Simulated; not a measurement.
Crystal: CsBr.

```
Cs Br
1.0
     0.00000    3.66104    3.66104
     3.66104    0.00000    3.66104
     3.66104    3.66104    0.00000
Cs Br
1 1
Cartesian
  0.0000 0.0000 0.0000
  3.6610 3.6610 3.6610
```

The cell comes from a database or a generator and needn't be the stable form of this composition.

| Property | Result |
| --- | --- |
| Program | unnamed code |
| Task | relaxation of cell and atoms |
| Functional | revPBE |
| Potentials or basis | all-electron LAPW, scalar-relativistic |
| Basis error allowed | 0.001 eV/atom |
| k mesh | 6 × 6 × 6 |
| Occupations | fermi-dirac, width 0.05 eV |
| Spin | no spin polarisation |

At the start: volume 49.07 Å³/atom.

Task: How do energy, volume and symmetry change on relaxing?

Result: Over 5 steps the energy falls by 18.9 meV/atom and the volume is 54.92 Å³/atom (+11.9 %); space group Fm-3m (No. 225, to 0.05 Å).

The path:
| step | energy change (eV) | largest force (eV/Å) | volume (Å³) |
| --- | --- | --- | --- |
| 1 | 0.0000 | 0.0000 | 98.14 |
| 2 | -0.0223 | 0.0000 | 102.04 |
| 3 | -0.0373 | 0.0000 | 108.30 |
| 4 | -0.0378 | 0.0000 | 109.84 |
| 5 | -0.0378 | 0.0000 | 109.84 |

Final structure:
```
Cs Br
1.0
     0.00000    3.80106    3.80106
     3.80106    0.00000    3.80106
     3.80106    3.80106    0.00000
Cs Br
1 1
Direct
  0.00000 0.00000 0.00000
  0.50000 0.50000 0.50000
```

Timing: the revPBE cell relaxation behind this (2 atoms in its input) took 22 s of wall time on one thread of Arm Neoverse N1, with a peak memory of 0.25 GiB. Command: `dft run input.yaml --threads 1 --pin off --max-ram 3072MiB --backend cpu --events-out ev --progress --plain --runs-dir out`. The host was shared with other jobs. The program was a development build.
